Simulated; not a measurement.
Cs$_{2}$NaYBr$_{6}$, a database entry at a rescaled volume

```xyz
10
Lattice="0.0000 5.7356 5.7356 5.7356 0.0000 5.7356 5.7356 5.7356 0.0000" Properties=species:S:1:pos:R:3 pbc="T T T"
Na    5.7356    5.7356    5.7356
Br    2.8059    5.7356    5.7356
Br    5.7356    2.8059    5.7356
Br    8.6654    5.7356    5.7356
Br    5.7356    8.6654    5.7356
Br    5.7356    5.7356    2.8059
Br    5.7356    5.7356    8.6654
Y     0.0000    0.0000    0.0000
Cs    2.8678    2.8678    2.8678
Cs    8.6035    8.6035    8.6035
```

The numbers come from plane-wave PAW DFT: PBE, no spin polarisation, 420 eV, 4×4×4 Γ-centred k points, gaussian occupations (width 0.0252 eV). Nothing was relaxed.

Task: Which atom feels the largest force, and which way?

Result: The largest is on Br3 (and as large on other atoms): 0.10 eV/Å, components (0.00, -0.10, 0.00). It makes 0° with the line to a nearest neighbour, Y8 at 2.81 Å, pointing towards it.

Task: What is the formation energy?

Result: -1.86 eV an atom against the elements' usual phases (free molecules for gases, crystals otherwise, with no correction for O₂ or N₂), so it is bound against them; other compounds may still compete. Relaxing would lower it.

Task: Describe some of the short contacts.

Result: Br–Y at 2.81 Å: least valence density 0.28 e/Å³ and ELF 0.22 there. Na–Br at 2.93 Å: least valence density 0.07 e/Å³ and ELF 0.02 there, a closed-shell (ionic or weak) contact. Cs–Br at 4.06 Å: least valence density 0.03 e/Å³ and ELF 0.02 there, so no covalent bond. These are pseudo-fields; inside the PAW spheres they differ from the all-electron ones.

Task: What is the band gap?

Result: The gap is 4.20 eV, direct at the points sampled.

Origin: a database entry at a rescaled volume.

Run time: the run behind this (10 atoms in its input) took 1.8 min on one thread (processor not recorded). The program was a development build.
